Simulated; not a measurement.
## Mg3P2O8, one structure, two calculations

Cell: a computed structure from the Materials Project (it need not be an observed phase).

```cif
data_Mg3P2O8
_symmetry_space_group_name_H-M 'P2_1/c'
_symmetry_Int_Tables_number 14
_cell_length_a 5.8897
_cell_length_b 4.7260
_cell_length_c 10.1948
_cell_angle_alpha 90.000
_cell_angle_beta 90.803
_cell_angle_gamma 90.000
loop_
_atom_site_label
_atom_site_type_symbol
_atom_site_symmetry_multiplicity
_atom_site_Wyckoff_symbol
_atom_site_fract_x
_atom_site_fract_y
_atom_site_fract_z
Mg1 Mg 4 e 0.2376 0.0125 0.2777
Mg4 Mg 2 b 0.5000 0.5000 0.5000
P P 4 e 0.7441 0.4247 0.9030
O11 O 4 e 0.2750 0.2456 0.6042
O12 O 4 e 0.7448 0.1873 0.5443
O14 O 4 e 0.4680 0.7297 0.1612
O15 O 4 e 0.9408 0.3091 0.8230
```

One atom of each set is listed.

First run. Method: Kohn–Sham DFT, PBE, plane waves and PAW, scalar-relativistic, 420 eV cutoff, Γ-centred 4×5×3 k-points, Fermi–Dirac smearing 0.02 eV.

```tsv
site	V_zz (10²¹ V/m²)	η
Mg1	1.12	0.37
Mg4	1.37	0.44
P	2.42	0.10
O11	8.77	0.32
O12	8.62	0.40
O14	7.93	0.18
O15	8.35	0.35
```

Second run. The same atoms and settings, except that the functional is r2SCAN and the cutoff is 500 eV.

**Question.** Given the first result, estimate the second.

**Answer.** 

```json
{"site": "Mg1", "V_zz": "1.11", "η": "0.38", "change of V_zz": "-0.01"}
{"site": "Mg4", "V_zz": "1.30", "η": "0.41", "change of V_zz": "-0.07"}
{"site": "P", "V_zz": "2.57", "η": "0.10", "change of V_zz": "+0.15"}
{"site": "O11", "V_zz": "8.92", "η": "0.31", "change of V_zz": "+0.15"}
{"site": "O12", "V_zz": "8.84", "η": "0.38", "change of V_zz": "+0.22"}
{"site": "O14", "V_zz": "8.20", "η": "0.16", "change of V_zz": "+0.27"}
{"site": "O15", "V_zz": "8.53", "η": "0.32", "change of V_zz": "+0.18"}
```

The largest change of V_zz is on O14, from 7.93 to 8.20. In per cent, |V_zz| changes by -5 to -1 on Mg, +6 on P, +2 to +3 on O (all sites that start above 0.5).

For the first run: At this cell the PBE pressure is 7 GPa, so with PBE the cell would grow if it were relaxed. The entry's cell may itself be off. The largest force is 0.7 eV/Å, so the atoms aren't at the calculated equilibrium and relaxing them would move these values.

Time and hardware: of two timed runs behind this (inputs of 26 atoms), the shorter took 76 s of wall time and the longer 2.4 min, on one thread of Arm Neoverse V1. Launch command: `dft run input.yaml --threads 1 --pin off --max-ram 2560MiB --backend cpu --events-out ev --progress --plain --runs-dir out`. The hosts were shared, so the times are rough. The program was a development build.
